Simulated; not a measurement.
RhPb, 6 atoms in the cell. Symmetry: P6/mmm, No. 191, hexagonal system. Conventional cell: a = 5.678 Å, b = 5.678 Å, c = 4.428 Å, α = 90.00°, β = 90.00°, γ = 120.00°. Pb (site symmetry 6/mmm) has 6 Rh at 2.84 Å as nearest neighbours. Around Pb (site symmetry -6m2) lie 6 Rh at 2.75 Å. Rh (site symmetry mmm) has 6 Pb at 2.75 to 2.84 Å and 4 Rh at 2.84 Å as nearest neighbours. 

```yaml
Program: an electronic-structure code
Task: relaxation of cell and atoms
Functional: r2SCAN
Dispersion: D3(BJ)-ATM
Potentials_or_basis: built-in PAW
Cutoff: "500 eV (not typed: the program's choice for these potentials)"
k_mesh: 6 × 6 × 6
Occupations: fermi-dirac, width 0.05 eV
Spin: no spin polarisation
```

Potentials or basis: built-in PAW.

Command:

```console
$ dft run input.yaml --threads 2 --pin off --max-ram 5632MiB --backend cpu --events-out ev --progress --plain --runs-dir out
```

Hardware: 2 threads of Intel(R) Xeon(R) 6975P-C (Granite Rapids), with other jobs on the host.

Question: How long does it take, and how much memory?

Answer: Wall time 27 s on 2 threads of Intel(R) Xeon(R) 6975P-C (Granite Rapids), on a shared host, peak memory 0.89 GiB. Counts: scf iterations 30, plane waves 3167, k points 28, bands 56, ion steps 4.
